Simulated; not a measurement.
Runs of the program on W. Symmetry: Im-3m, No. 229, cubic system. Conventional cell: a = 3.165 Å, b = 3.165 Å, c = 3.165 Å, α = 90.00°, β = 90.00°, γ = 90.00°. W (site symmetry m-3m) is surrounded by 8 W at 2.74 Å.

| task | level | potentials or basis | spin | U | fixed moment (μB) | k mesh | cutoff (eV) | smearing | other functionals evaluated on the density | scf mixing algorithm | scf mixing beta | scf mixing ndim | start of the occupations | basis error allowed | other keys | mesh quality | gap on the mesh (eV) | pressure (GPa) | moment (μB) | V0 of scaled cells (Å³/atom) | B0 (GPa) |
| --- | --- | --- | --- | --- | --- | --- | --- | --- | --- | --- | --- | --- | --- | --- | --- | --- | --- | --- | --- | --- | --- |
| equation of state | B88-PBE | all-electron LAPW, scalar-relativistic | off | - | - | 12 × 12 × 12 | - | cold 0.01 eV | - | - | - | - | - | 0.002 eV/atom | - | not flagged | - | - | - | 16.13 | 288 |
| single point | RPBE | all-electron LAPW, scalar-relativistic | collinear, random start | - | - | 12 × 12 × 12 | 309 | cold 0.025 eV | revPBE, BLYP, LDA | - | - | - | - | 0.0005 eV/atom | - | not flagged | none | (a) | 0.00 | - | - |
| band structure | BLYP | all-electron LAPW, scalar-relativistic | collinear, random start | - | 1.0 | 12 × 12 × 12 | 286 | gaussian 0.05 eV | - | msr1 | 0.3 | 8 | - | 0.001 eV/atom | scf.mixing.algorithm = msr1; scf.mixing.beta = 0.3; … | not flagged | - | (c) | - | - | - |
| single point | PBE | all-electron LAPW, scalar-relativistic | off | - | - | 6 × 6 × 6 | 251 | fermi-dirac 0.03 eV | - | - | - | - | - | 0.003 eV/atom | - | coarse | none | 3.8 | - | - | - |
| elastic constants | PBEsol+D3(BJ) | all-electron LAPW, scalar-relativistic | collinear, random start | - | - | 9 × 9 × 9 | 310 | fermi-dirac 0.15 eV | - | - | - | - | - | 0.001 eV/atom | - | coarse | none | (b) | 0.00 | - | - |
| equation of state | r2SCAN+U | all-electron LAPW, scalar-relativistic | collinear, ferromagnetic start | W d U = 1 eV | - | 12 × 12 × 12 | - | gaussian 0.05 eV | - | - | - | - | auto | 0.001 eV/atom | - | not flagged | - | - | - | 15.96 | 312 |
| equation of state | PBE | all-electron LAPW, scalar-relativistic | collinear, random start, moments held on the sites | - | - | 12 × 12 × 12 | - | fermi-dirac 0.05 eV | - | - | - | - | - | 0.002 eV/atom | - | not flagged | - | - | - | 16.13 | 303 |

Alike in all rows: cell as given.

Question: Fill in the values left out.

Answer: (a) 10.2; (b) -11.0; (c) 22.9.

Caveats: some runs use coarse meshes; the starting moments weren't kept (some runs); the total moment is fixed, so each spin has its own Fermi level (some runs); the cell is more than 3 GPa from zero pressure, which shifts response properties (some runs); the program listed the state as in doubt (some runs); the k mesh is thin for a metal, which can move the energy by tens of meV per atom (some runs); elastic constants of metals need much finer meshes, so these are rough (some runs); pairwise dispersion overbinds metals, which lowers pressure and volume (some runs).

A k mesh can miss the band edges, and the runs leave out spin-orbit coupling on W.

A gap of «none» marks a metal or a gap under the smearing width.

The runs don't all hold the same shells in valence.

Wall time of the runs: PBE single point, 1.1 s; RPBE single point, 15 s; BLYP band structure, 25 s; B88-PBE equation of state, 29 s; PBEsol+D3(BJ) elastic-constant run, 48 s; PBE equation of state, 2.1 min; r2SCAN+U equation of state, 3.2 min. They ran on one thread of Intel Xeon 6975P-C (Granite Rapids) or Intel Xeon Platinum 8488C (Sapphire Rapids). The times give a sense of scale, and aren't a controlled comparison. The hosts were shared with other jobs. The program was a development build.
